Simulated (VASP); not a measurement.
# ZnSe: single point with LDA

Crystal: ZnSe.

```
Zn Se
1.0
     3.98000    0.00000   -0.11940
    -1.99000    3.44678    0.05970
    -0.19590    0.00000    6.53000
Zn Se
2 2
Direct
  0.33333 0.66667 0.00000
  0.66667 0.33333 0.50000
  0.33333 0.66667 0.38500
  0.66667 0.33333 0.88500
```

The cell isn't the ideal one: strain -0.0600 x Voigt [0, 0, 0, 0, 1, 0], atoms carried along.

```json
{"Program": "VASP 6.6.1", "Task": "single point", "Functional": "LDA", "Potentials or basis": "VASP PAW LDA potentials, release 64 (Zn, Se)", "Cutoff": "520 eV", "k mesh": "9 × 9 × 4", "Occupations": "gaussian, width 0.05 eV", "Spin": "no spin polarisation", "Dipole correction": "no", "Further INCAR settings": "ALGO = Fast; EDIFF = 1e-07; NBANDS = 26"}
```

The pressure is -1.8 GPa and the largest force is 0.398 eV/Å. The band gap on the k mesh is 1.10 eV, direct.

Forces in eV/Å, atoms in the order of the input:
```
Zn   0.215  0.024  0.334
Zn   0.215 -0.024  0.334
Se  -0.215  0.032 -0.334
Se  -0.215 -0.032 -0.334
```

Stress tensor (GPa, compression positive):
```
-1.18  0.00  1.91
 0.00 -1.26  0.00
 1.91  0.00 -2.99
```

Levels at points of the mesh, in eV from the valence-band top:
| k point | band 14 | band 15 | band 16 | band 17 | band 18 | band 19 | band 20 | band 21 | band 22 | band 23 |
| --- | --- | --- | --- | --- | --- | --- | --- | --- | --- | --- |
| (0.00, 0.00, 0.00) | -1.01 | -1.01 | -0.23 | -0.13 | 0.00 | 1.10 | 1.98 | 5.47 | 5.48 | 5.77 |
| (0.00, 0.00, 0.50) | -3.17 | -0.68 | -0.68 | -0.51 | -0.51 | 2.50 | 2.50 | 5.82 | 5.82 | 6.05 |

It took 15 min on 1 thread of AMD EPYC 7R43 64-Core Processor (Zen 3) (shared host), peak memory 0.26 GiB.
